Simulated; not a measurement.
Runs of the program on Cu2O (Cuprite). It takes space group Pn-3m (No. 224, cubic). The conventional cell has a = 4.260 Å, b = 4.260 Å, c = 4.260 Å, α = 90.00°, β = 90.00°, γ = 90.00°. Cu (site symmetry -3m) has 2 O at 1.84 Å as nearest neighbours. O (site symmetry -43m) is surrounded by 4 Cu at 1.84 Å.

| task | level | cell | smearing | points for each segment of the path | gap on the mesh (eV) | pressure (GPa) | relaxed volume (Å³/atom) |
| --- | --- | --- | --- | --- | --- | --- | --- |
| relaxation of cell and atoms | revPBE+D4 | relaxed | fermi-dirac 0.05 eV | - | 0.55 | 0.0 | (a) |
| band structure | RPBE | as given | fermi-dirac 0.05 eV | 14 | 0.54 | 7.6 | - |
| relaxation of cell and atoms | RPBE | relaxed | fermi-dirac 0.05 eV | - | 0.40 | 0.0 | 13.76 |
| single point | RPBE | as given | gaussian 0.02 eV | - | 0.54 | 7.6 | - |
| single point | PBE | as given | gaussian 0.015 eV | - | 0.53 | 3.2 | - |
| relaxation of cell and atoms | PBE+D4 | relaxed | tetrahedron | - | 0.54 | 0.0 | (b) |
| single point | PBE | as given | gaussian 0.011 eV | - | 0.53 | 3.2 | - |
| relaxation of cell and atoms | RPBE+D3(BJ) | relaxed | fermi-dirac 0.05 eV | - | 0.81 | 0.0 | 11.55 |

Alike in all rows: potentials or basis built-in PAW; no spin polarisation; k mesh 6 × 6 × 6; cutoff (eV) 420.

**Question.** Fill in the values left out.

**Answer.** (a) 12.79; (b) 12.82.

Caveats: the PAW data sets come from PBE, with cores solved anew for the run's functional, which leaves a small shift of forces and pressure (some runs); the plane-wave basis is chosen anew once the cell has moved, so the energies of steps on either side of that aren't comparable (some runs); with tetrahedron occupations forces and stress needn't match the slope of the energy (some runs); the volume moved by -10 % from the deposited cell, more than functionals usually miss (some runs).

A k mesh can miss the band edges.

Wall times with 6 atoms in the input: PBE single point (2 runs), 5 to 11 s each; RPBE single point, 9.9 s; revPBE+D4 cell relaxation, 18 s; RPBE band structure, 18 s; RPBE+D3(BJ) cell relaxation, 34 s; RPBE cell relaxation, 34 s; PBE+D4 cell relaxation, 51 s. They ran on 2 threads of Intel Xeon at 2.5 GHz (Skylake/Cascade Lake). Launch command: `dft run input.yaml --threads 2 --pin off --max-ram 5632MiB --backend cpu --events-out ev --progress --plain --runs-dir out`. This isn't a like-for-like benchmark. The hosts were shared, and the program was a development build.
